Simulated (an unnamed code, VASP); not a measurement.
**CuCl in VASP and in the unnamed code**

Contents of INCAR:

```
SYSTEM = CuCl
  PREC = Accurate
  ENCUT = 600
  EDIFF = 1E-6
  ISMEAR = 0
  SIGMA = 0.02
  LREAL = .FALSE.
  LASPH = .TRUE.
  NELM = 100
  ALGO = Fast
  ISIF = 3
  LWAVE = .FALSE.
  LCHARG = .FALSE.
  GGA = PE
  IBRION = 2
  NSW = 100
  EDIFFG = -0.005
```

KPOINTS

```
regular mesh
0
G
  12 12 6
  0 0 0
```

Contents of POSCAR:

```
CuCl
1.0
    3.8181756491      0.0000000000      0.0000000000
   -1.9090878245      3.3066371082      0.0000000000
    0.0000000000      0.0000000000      6.3236150227
Cu Cl
2 2
Direct
    0.6666666667      0.3333333333      0.8719479801
    0.3333333333      0.6666666667      0.3719479801
    0.6666666667      0.3333333333      0.5030520199
    0.3333333333      0.6666666667      0.0030520199
```

Input for the unnamed code:

```yaml
crystal:
  lattice:
    - [3.8181756491, 0.0, 0.0]
    - [-1.9090878245, 3.3066371082, 0.0]
    - [0.0, 0.0, 6.3236150227]
  atoms:
    - { symbol: Cu, position: [0.6666666667, 0.3333333333, 0.8719479801] }
    - { symbol: Cu, position: [0.3333333333, 0.6666666667, 0.3719479801] }
    - { symbol: Cl, position: [0.6666666667, 0.3333333333, 0.5030520199] }
    - { symbol: Cl, position: [0.3333333333, 0.6666666667, 0.0030520199] }
basis:
  ecutwfc: 420
kpoints:
  mp_grid: { grid: [12, 12, 6] }
hamiltonian:
  xc: pbe
scf:
  occupations: { method: gaussian, width: 0.02 }
output:
  forces: true
  stress: true
  eigenvalues: true
relax:
  adjacent_minimum: "off"
  f_tol: 0.005
  max_steps: 80
  cell: { stress_tol: 0.05 }
```

The cell comes from a database or a generator and needn't be the stable form of this composition.

Alike in both runs: task relaxation of cell and atoms; functional PBE; k mesh 12 × 12 × 6; occupations gaussian, width 0.02 eV; no spin polarisation.

|  | VASP | unnamed code |
| --- | --- | --- |
| version | VASP 6.6.1 | unnamed code |
| potentials or method | VASP PAW PBE potentials, release 64 (Cu, Cl) | scalar-relativistic, plane waves, PAW |
| plane-wave cutoff (eV) | 600 | 420 |
| valence electrons in the cell | 36 | 52 |

```tsv
	VASP	unnamed code	unnamed code less VASP
gap on the k mesh at the Fermi level, each at its own relaxed structure (eV)	0.56	0.56	-0.006
relaxed volume (Å³/atom)	19.96	19.96	0.000
relaxed cell length with the largest relative difference (Å)	6.324	6.324	0.0000
```

The two sets of potentials don't hold the same shells in valence.

Caveats: the relaxation stopped at its first step, so nothing moved. A k mesh can miss the band edges.
